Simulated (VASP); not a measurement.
# HfH2 (I4/mmm) in VASP: single point with PBE

Aim: the single point of HfH2 with PBE.

Everything below comes from runs of VASP 6.6.1. Logs are shortened: lines on timing, memory, paths and dates and some standing lists are left out, and cuts for length are marked.

## Step 1: Starting point

The structure is tetragonal, space group I4/mmm (No. 139). The conventional cell has a = 3.478 Å, b = 3.478 Å, c = 4.361 Å, α = 90.00°, β = 90.00°, γ = 90.00°. Hf (site symmetry 4/mmm) has 8 H at 2.05 Å as nearest neighbours. H (site symmetry -4m2) is surrounded by 4 Hf at 2.05 Å and 2 H at 2.18 Å.

## Step 2: Single point, PBE

The input, INCAR:

```
SYSTEM = HfH2
  PREC = Accurate
  ENCUT = 520
  EDIFF = 1E-7
  ISMEAR = -1
  SIGMA = 0.03
  LREAL = .False.
  LASPH = .True.
  NELM = 100
  ALGO = Fast
  ISIF = 2
  LWAVE = .False.
  LCHARG = .False.
  GGA = PE
  NBANDS = 13
```

The input, KPOINTS:

```
Automatic mesh
0
Gamma
  12 12 12
  0 0 0
```

The input, POSCAR:

```
HfH2
1.0
   -1.7390000000      1.7390000000      2.1805000000
    1.7390000000     -1.7390000000      2.1805000000
    1.7390000000      1.7390000000     -2.1805000000
Hf H
1 2
Direct
    0.0000000000      0.0000000000      0.0000000000
    0.7500000000      0.2500000000      0.5000000000
    0.2500000000      0.7500000000      0.5000000000
```

Potentials or basis: VASP PAW PBE potentials, release 64 (Hf_pv, H).

Started as:

```console
$ cat potpaw_PBE.64/Hf_pv/POTCAR potpaw_PBE.64/H/POTCAR > POTCAR
$ mpirun -np 1 vasp_std > vasp.out
```

OUTCAR:

```text
SYSTEM = HfH2
   PREC = Accurate
   ENCUT = 520
   EDIFF = 1E-7
   ISMEAR = -1
   LREAL = .False.
   LASPH = .True.
   NELM = 100
   ISIF = 2
   GGA = PE

 ion  position               nearest neighbor table
   1  0.000  0.000  0.000-   2 2.05   3 2.05   2 2.05   3 2.05   2 2.05   3 2.05   2 2.05   3 2.05

   2  0.750  0.250  0.500-   1 2.05   1 2.05   1 2.05   1 2.05
   3  0.250  0.750  0.500-   1 2.05   1 2.05   1 2.05   1 2.05

  LATTYP: Found a body centered tetragonal cell.
 ALAT       =     3.4780000000
 C/A-ratio  =     1.2538815411

  Lattice vectors:

 A1 = (  -1.7390000000,   1.7390000000,   2.1805000000)
 A2 = (   1.7390000000,  -1.7390000000,   2.1805000000)
 A3 = (   1.7390000000,   1.7390000000,  -2.1805000000)

Analysis of symmetry for initial positions (statically):
=====================================================================
 Subroutine PRICEL returns:
 Original cell was already a primitive cell.

 Routine SETGRP: Setting up the symmetry group for a
 body centered tetragonal supercell.

 Subroutine GETGRP returns: Found 16 space group operations
 (whereof 16 operations were pure point group operations)
 out of a pool of 16 trial point group operations.

The static configuration has the point symmetry D_4h.

Analysis of symmetry for dynamics (positions and initial velocities):
=====================================================================
 Subroutine PRICEL returns:
 Original cell was already a primitive cell.

 Routine SETGRP: Setting up the symmetry group for a
 body centered tetragonal supercell.

 Subroutine GETGRP returns: Found 16 space group operations
 (whereof 16 operations were pure point group operations)
 out of a pool of 16 trial point group operations.

The dynamic configuration has the point symmetry D_4h.

 Subroutine INISYM returns: Found 16 space group operations
 (whereof 16 operations are pure point group operations),
 and found     1 'primitive' translations

----------------------------------------------------------------------------------------

                                     Primitive cell

  volume of cell :      26.3764

  direct lattice vectors                    reciprocal lattice vectors
    -1.739000000  1.739000000  2.180500000     0.000000000  0.287521564  0.229305205
     1.739000000 -1.739000000  2.180500000     0.287521564  0.000000000  0.229305205
     1.739000000  1.739000000 -2.180500000     0.287521564  0.287521564  0.000000000

  length of vectors
[... 96 lines left out ...]
   NUPDOWN=      -1.0000    fix difference up-down
   EMIN   =  10.00;   EMAX   =-10.00  energy-range for DOS
   EFERMI =   0.00;   METHOD = LEGACY
   ISMEAR =    -1;   SIGMA  =   0.03  broadening in eV -4-tet -1-fermi 0-gaus
   EFERMI_NEDOS =   21; number of points for ismear=-14 and -15
   IALGO  =     68    algorithm
   IMIX   =      4    mixing-type and parameters
     AMIX     =   0.40;   BMIX     =  1.00
     AMIX_MAG =   1.60;   BMIX_MAG =  1.00
  volume/ion in A,a.u.               =       8.79        59.33
  Fermi-wavevector in a.u.,A,eV,Ry     =   1.259109  2.379372 21.570088  1.585357
  Thomas-Fermi vector in A             =   2.392686
   LORBIT       =      0    0 simple, 1 ext, 2 COOP (PROOUT), +10 PAW based schemes
   GGA     = PE    functional components
   LHFCALC =     F    Hartree Fock is set to
   AEXX    =    0.0000 exact exchange contribution
   IVDW    =     0    specifies the selected vdW correction
   LEPSILON=     F    determine dielectric tensor
   LRPA    =     F    only Hartree local field effects (RPA)
 non-spin polarized calculation
 RMM-DIIS sequential band-by-band and
  energy-cutoff  :      520.00
  volume of cell :       26.38
 maximum number of plane-waves:       740
   NGX = 13   NGY = 13   NGZ = 13

 number of electron      12.0000000 magnetization

 Free energy of the ion-electron system (eV)
  ---------------------------------------------------
  ext. energy  EPLUGINS =         0.00000000
  ---------------------------------------------------
  free energy    TOTEN  =       -18.14068323 eV

  energy without entropy =      -18.13879971  energy(sigma->0) =      -18.13974147

 E-fermi :   5.4000     XC(G=0): -11.3990

 val. band max:        5.3913725089   @ k =  -0.0833  -0.1667   0.0833
 cond. band min:       5.4005500674   @ k =  -0.0833   0.1667   0.0833
 fundamental gap:      0.0091775586
 Fermi energy:         5.3999922638

 k-point     1 :       0.0000    0.0000    0.0000
  band No.  band energies     occupation
      1     -25.6240      2.00000
      2     -25.6240      2.00000
      3     -25.5707      2.00000
      4      -5.9121      2.00000
      5       3.9365      2.00000
      6       4.9310      2.00000
      7       4.9310      2.00000
      8       5.7441      0.00002
      9       7.2414      0.00000
     10       8.5750      0.00000
     11      16.6086      0.00000
     12      17.2247      0.00000
     13      17.2247      0.00000
[... 354 lines left out ...]
  band No.  band energies     occupation
      1     -26.0517      2.00000
      2     -25.7555      2.00000
      3     -25.6692      2.00000
      4      -2.9389      2.00000
      5      -0.2309      2.00000
      6       4.0329      2.00000
      7       6.3584      0.00000
      8       8.3467      0.00000
      9       9.4173      0.00000
     10      11.7813      0.00000
     11      12.9066      0.00000
     12      14.7095      0.00000
     13      17.0138      0.00000

 [... further k-points ...]

------------------------ aborting loop because EDIFF is reached ----------------------------------------

  FORCE on cell =-STRESS in cart. coord.  units (eV):
  Direction    XX          YY          ZZ          XY          YZ          ZX
  --------------------------------------------------------------------------------------
  -------------------------------------------------------------------------------------
  Total       -0.1405995     -0.1405995     -0.3506199      0.0000000      0.0000000     -0.0000000
  in kB       -8.5404177     -8.5404177    -21.2976614      0.0000000      0.0000000     -0.0000000
  external PRESSURE =     -12.7928323 kB  Pullay stress =       0.0000000 kB

 VOLUME and BASIS-vectors are now :
 -----------------------------------------------------------------------------
  energy-cutoff  :      520.00
  volume of cell :       26.38
      direct lattice vectors                 reciprocal lattice vectors
    -1.739000000  1.739000000  2.180500000     0.000000000  0.287521564  0.229305205
     1.739000000 -1.739000000  2.180500000     0.287521564  0.000000000  0.229305205
     1.739000000  1.739000000 -2.180500000     0.287521564  0.287521564  0.000000000

 POSITION                                       TOTAL-FORCE (eV/Angst)
 -----------------------------------------------------------------------------------
      0.00000      0.00000      0.00000         0.000000      0.000000     -0.000000
     -0.00000      1.73900      1.09025         0.000000     -0.000000      0.000000
      1.73900     -0.00000      1.09025        -0.000000      0.000000      0.000000
 -----------------------------------------------------------------------------------
    total drift:                               -0.000000      0.000000      0.000000

  FREE ENERGIE OF THE ION-ELECTRON SYSTEM (eV)
  ---------------------------------------------------
  free  energy   TOTEN  =       -18.1406832329 eV

  energy  without entropy=      -18.1387997102  energy(sigma->0) =      -18.13974147
```

OSZICAR:

```text
N       E                     dE             d eps       ncg     rms          rms(c)
DAV:   1     0.156639571256E+02    0.15664E+02   -0.64262E+03  4254   0.854E+02
DAV:   2    -0.184860887507E+02   -0.34150E+02   -0.32937E+02  5195   0.180E+02
DAV:   3    -0.193433827632E+02   -0.85729E+00   -0.85346E+00  5292   0.199E+01
DAV:   4    -0.193470451569E+02   -0.36624E-02   -0.36619E-02  4762   0.160E+00
DAV:   5    -0.193470672664E+02   -0.22109E-04   -0.22109E-04  5330   0.108E-01    0.463E+01
RMM:   6    -0.183645022545E+02    0.98257E+00   -0.56033E-01  4306   0.431E+00    0.284E+01
RMM:   7    -0.181863119187E+02    0.17819E+00   -0.96234E-01  4985   0.581E+00    0.477E+00
RMM:   8    -0.181491349053E+02    0.37177E-01   -0.14047E-01  4282   0.224E+00    0.218E+00
RMM:   9    -0.181405774676E+02    0.85574E-02   -0.13757E-02  4734   0.780E-01    0.499E-01
RMM:  10    -0.181407331226E+02   -0.15565E-03   -0.17101E-03  5550   0.316E-01    0.193E-01
RMM:  11    -0.181406831656E+02    0.49957E-04   -0.23099E-04  4969   0.110E-01    0.874E-02
RMM:  12    -0.181406822133E+02    0.95232E-06   -0.42726E-05  5575   0.472E-02    0.426E-02
RMM:  13    -0.181406831522E+02   -0.93889E-06   -0.73230E-06  5536   0.186E-02    0.160E-02
RMM:  14    -0.181406831855E+02   -0.33338E-07   -0.16471E-06  5747   0.809E-03    0.169E-03
RMM:  15    -0.181406832329E+02   -0.47429E-07   -0.27876E-07  4522   0.301E-03
   1 F= -.18140683E+02 E0= -.18139741E+02  d E =-.188352E-02
```

Wall time 25 s (1 thread of Intel Xeon Platinum 8488C (Sapphire Rapids), shared host); peak memory 0.18 GiB.

Results:

- Free energy: -18.1407 eV
- Pressure: -1.3 GPa
- Band gap on the k mesh: none (metal or under the smearing width)

Spin-orbit coupling is left out, which matters for the levels of Hf.
